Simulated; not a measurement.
KCaF3 — ³⁹K NMR of the central transition

Cell: a Materials Project structure (computed, not necessarily an observed phase), taken as it stands.

Space group P2_1/m (No. 11); a = 6.2247, b = 8.8741, c = 6.2726 Å, β = 90.39°.

```
site  Wyckoff  site symmetry       x       y       z
  K1       2e              m  0.0004  0.2500  0.4698
  K3       2e              m  0.5027  0.2500  0.9755
 Ca5       2a             -1  0.0000  0.5000  0.0000
 Ca7       2d             -1  0.5000  0.5000  0.5000
  F9       2e              m  0.0647  0.2500  0.0381
 F11       2e              m  0.4310  0.2500  0.4967
 F13       4f              1  0.3002  0.5232  0.7992
 F17       4f              1  0.7976  0.4576  0.7027
```

One atom of each set is listed.

All values are calculated (DFT, PBE, plane waves and PAW, scalar-relativistic, 420 eV cutoff, Γ-centred 4×3×4 k-points, Fermi–Dirac smearing 0.02 eV), not measured.

³⁹K has I = 3/2 and Q = 60.30 mb (Pyykkö 2018); at 14.1 T its Larmor frequency is ν₀ = 28.0 MHz. Only the quadrupole interaction is simulated: positions count from each site's isotropic chemical shift, and J coupling is left out, as are shift anisotropy and dipolar coupling, which fast spinning averages.

**Question.** What does the ³⁹K spectrum (fast magic-angle spinning) show for each site?

**Answer.** 

| site | first shell | C_Q (MHz) | η | P_Q (MHz) | δ_QIS (ppm) | breadth (kHz) |
| --- | --- | --- | --- | --- | --- | --- |
| K1 | 4 F at 2.67–2.74 Å; also 4 F at 3.08–3.22 Å | -2.56 | 0.78 | 2.81 | -250 | 16.0 |
| K3 | 10 F at 2.74–3.52 Å; also 2 F at 3.79 Å | 1.71 | 0.25 | 1.73 | -95.3 | 6.08 |

δ_QIS = −(ν_Q²/30ν₀²)[I(I+1) − 3/4](1 + η²/3) × 10⁶ ppm with ν_Q = 3|C_Q|/[2I(2I−1)]; it falls as 1/B₀² in ppm, and the breadth as 1/B₀ in kHz.

The broadest static pattern spans 52 kHz. The table holds for spinning faster than that; slower spinning leaves sidebands.

Cost: the run behind this (20 atoms in its input) took 23 s (wall time) on one thread of AMD EPYC 9R45 (Zen 5). The command was `dft run input.yaml --threads 1 --pin off --max-ram 2560MiB --backend cpu --events-out ev --progress --plain --runs-dir out`. The host was shared, and the program was a development build.
